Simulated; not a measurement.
Relaxed structure of C2F4 on the (001) surface of WS2, one molecule per 77.7 Å² (the molecule's atoms stand last):

```
CELL_PARAMETERS angstrom
9.47161 0.00000 0.00000
-4.73580 8.20265 0.00000
0.00000 0.00000 23.84737
ATOMIC_POSITIONS crystal
S 0.44444 0.22222 0.33547
S 0.44444 0.55556 0.33547
S 0.44444 0.88889 0.33547
S 0.77778 0.22222 0.33547
S 0.77778 0.55556 0.33547
S 0.77778 0.88889 0.33547
S 0.11111 0.22222 0.33547
S 0.11111 0.55556 0.33547
S 0.11111 0.88889 0.33547
W 0.22216 0.11110 0.40158
W 0.22221 0.44444 0.40162
W 0.22218 0.77774 0.40159
W 0.55557 0.11113 0.40156
W 0.55562 0.44454 0.40157
W 0.55558 0.77773 0.40159
W 0.88891 0.11108 0.40161
W 0.88888 0.44448 0.40161
W 0.88886 0.77777 0.40161
S 0.44442 0.22236 0.46756
S 0.44448 0.55555 0.46775
S 0.44445 0.88881 0.46760
S 0.77784 0.22224 0.46769
S 0.77774 0.55555 0.46777
S 0.77774 0.88888 0.46777
S 0.11114 0.22219 0.46777
S 0.11112 0.55561 0.46777
S 0.11111 0.88889 0.46770
F 0.61568 0.26195 0.60071
C 0.52694 0.10055 0.60082
F 0.61584 0.02808 0.60134
C 0.36438 0.01917 0.60072
F 0.27563 0.85779 0.60114
F 0.27546 0.09164 0.60051
```

Computed with DFT PBE+D3(BJ), scalar-relativistic, plane waves, PAW. Cutoff 420 eV; k points 2×2×1 on the computed 33-atom cell (Γ-centred); Gaussian smearing, width 0.05 eV; no spin polarisation. A dipole correction removes the field between periodic images along c.

The slab and the molecular layer are also computed alone at these places.

Problem. How does the adsorption energy per molecule split into interaction and deformation?

Solution. E_ads = -0.287 eV: interaction of the rigid parts -0.295 eV, deformation of the slab +0.010 eV, deformation of the molecule with its lateral interactions -0.001 eV.

Problem. How much charge moves across the plane at z = 12.74 Å, midway between slab and molecule?

Solution. About 0.01 electrons a cell move down to the slab; half the integral of |Δρ| is 0.03 e.

Problem. How does the density difference (whole less rigid parts, positive where electrons gather), summed over the plane, run along c?

Solution. (z (Å), Δρ (e/Å)): (6.11, 0.000), (6.26, 0.000), (6.41, 0.000), (6.56, 0.000), (6.71, 0.000), (6.86, 0.000), (7.01, 0.000), (7.15, 0.000), (7.30, 0.000), (7.45, 0.000), (7.60, 0.000), (7.75, 0.000), (7.90, 0.000), (8.05, 0.000), (8.20, 0.000), (8.35, 0.000), (8.50, 0.000), (8.64, 0.000), (8.94, 0.000), (9.09, 0.000), (9.24, 0.000), (9.39, 0.000), (9.54, 0.001), (9.69, 0.001), (9.84, 0.001), (9.99, 0.001), (10.14, 0.000), (10.28, 0.000), (10.43, -0.001), (10.58, -0.001), (10.73, -0.001), (10.88, 0.000), (11.03, 0.001), (11.18, 0.004), (11.33, 0.007), (11.48, 0.009), (11.63, 0.010), (11.77, 0.010), (11.92, 0.009), (12.07, 0.008), (12.22, 0.007), (12.37, 0.006), (12.52, 0.004), (12.67, 0.003), (12.82, 0.001), (12.97, -0.001), (13.12, -0.003), (13.27, -0.005), (13.41, -0.008), (13.56, -0.012), (13.71, -0.014), (13.86, -0.013), (14.16, -0.002), (14.31, 0.002), (14.46, -0.003), (14.61, -0.006), (14.76, -0.006), (14.90, -0.003), (15.05, -0.002), (15.20, -0.001), (15.35, 0.000), (15.50, 0.001), (15.65, 0.001), (15.80, 0.001), (15.95, 0.000), (16.10, 0.000), (16.25, 0.000), (16.40, 0.000), (16.54, 0.000), (16.69, 0.000)

The reference crystal is a form of WS2, which isn't its usual structure.

Wall times, where recorded: PBE+D3(BJ) single point (3 runs, 6 to 33 atoms), 2 to 9.9 s each on 4 threads; PBE+D3(BJ) cell relaxation (3 atoms), 29 s on one thread; PBE+D3(BJ) relaxation (4 runs, 6 to 33 atoms), 26 s to 7.5 min each on 4 threads. They ran on various AMD EPYC, Arm Neoverse and Intel Xeon processors. Launch command of the longest: `dft run input.yaml --threads 4 --pin off --max-ram 10240MiB --backend cpu --events-out ev --progress --plain --runs-dir out`. The times give a sense of scale, and aren't a controlled comparison. The hosts were shared, so the times are rough. The program was a development build.
